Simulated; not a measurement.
A relaxation computed with an electronic-structure code, from input to last step.

```yaml
crystal:
  lattice:
    - [1.4056617488, -5.2762735017, 0.0]
    - [1.4056617488, 5.2762735017, 0.0]
    - [0.0, 0.0, 2.8086333616]
  atoms:
    - { symbol: Al, position: [0.0, 0.0, 0.0] }
    - { symbol: Cr, position: [0.6457411498, 0.3542588502, 0.5] }
    - { symbol: Cr, position: [0.3542588502, 0.6457411498, 0.5] }
    - { symbol: B, position: [0.7953783131, 0.2046216869, 0.0] }
    - { symbol: B, position: [0.2046216869, 0.7953783131, 0.0] }
basis:
  ecutwfc: 420
kpoints:
  mp_grid: { grid: [12, 12, 12] }
hamiltonian:
  xc: pbe
scf:
  occupations: { method: gaussian, width: 0.1 }
output:
  forces: true
  stress: true
  eigenvalues: true
relax:
  adjacent_minimum: "off"
  f_tol: 0.01
  max_steps: 30
  cell: { stress_tol: 0.1, fix: [volume] }
```

```bash
dft run input.yaml --threads 1 --pin off --max-ram 2560MiB --backend cpu --events-out ev --progress --plain --runs-dir out
```

The calculation used an electronic-structure code, DFT PBE, scalar-relativistic, plane waves, PAW.

The volume is held at 0.88 times that of the relaxed cell.

Of 5 frames 4 are shown, positions in Å and forces in eV/Å; the SCF threshold varies from step to step. Steps run on the plane waves of an earlier cell, with a Pulay correction in the pressure. The basis is chosen afresh for the last frame, the zero of the energies, and at times for earlier ones too; energy and pressure step there, also at an unchanged geometry. Spin polarisation was left out; whether the Cr atoms would carry moments isn't shown by this run.

```xyz
5
Lattice="1.4057 -5.2763 0.0000 1.4057 5.2763 0.0000 0.0000 0.0000 2.8086" Properties=species:S:1:pos:R:3:forces:R:3 pbc="T T T" step=1 free_energy_over_end_meV_per_atom=0.50 pressure_GPa=38.66
Al    0.0000    0.0000    0.0000    0.0000    0.0000    0.0000
Cr    1.4057   -1.5379    1.4043    0.0000    0.2571    0.0000
Cr    1.4057    1.5379    1.4043    0.0000   -0.2571    0.0000
B     1.4057   -3.1170    0.0000    0.0000   -0.1074    0.0000
B     1.4057    3.1170    0.0000    0.0000    0.1074    0.0000
5
Lattice="1.4072 -5.2730 0.0000 1.4072 5.2730 0.0000 0.0000 0.0000 2.8073" Properties=species:S:1:pos:R:3:forces:R:3 pbc="T T T" step=2 free_energy_over_end_meV_per_atom=0.07 pressure_GPa=38.29
Al    0.0000    0.0000    0.0000    0.0000    0.0000    0.0000
Cr    1.4072   -1.5315    1.4036    0.0000    0.0865    0.0000
Cr    1.4072    1.5315    1.4036    0.0000   -0.0865    0.0000
B     1.4072   -3.1161    0.0000    0.0000   -0.0614    0.0000
B     1.4072    3.1161    0.0000    0.0000    0.0614    0.0000
5
Lattice="1.4073 -5.2714 0.0000 1.4073 5.2714 0.0000 0.0000 0.0000 2.8080" Properties=species:S:1:pos:R:3:forces:R:3 pbc="T T T" step=3 free_energy_over_end_meV_per_atom=0.00 pressure_GPa=38.10
Al    0.0000    0.0000    0.0000    0.0000    0.0000    0.0000
Cr    1.4073   -1.5282    1.4040    0.0000   -0.0036    0.0000
Cr    1.4073    1.5282    1.4040    0.0000    0.0036    0.0000
B     1.4073   -3.1165    0.0000    0.0000   -0.0203    0.0000
B     1.4073    3.1165    0.0000    0.0000    0.0203    0.0000
5
Lattice="1.4073 -5.2714 0.0000 1.4073 5.2714 0.0000 0.0000 0.0000 2.8079" Properties=species:S:1:pos:R:3:forces:R:3 pbc="T T T" step=5 free_energy_over_end_meV_per_atom=0.00 pressure_GPa=38.09
Al    0.0000    0.0000    0.0000    0.0000    0.0000    0.0000
Cr    1.4073   -1.5282    1.4039    0.0000   -0.0040    0.0000
Cr    1.4073    1.5282    1.4039    0.0000    0.0040    0.0000
B     1.4073   -3.1169    0.0000    0.0000   -0.0087    0.0000
B     1.4073    3.1169    0.0000    0.0000    0.0087    0.0000
```

Time: 50 s on 1 thread of Intel(R) Xeon(R) 6975P-C (Granite Rapids) (shared host), peak memory 0.68 GiB.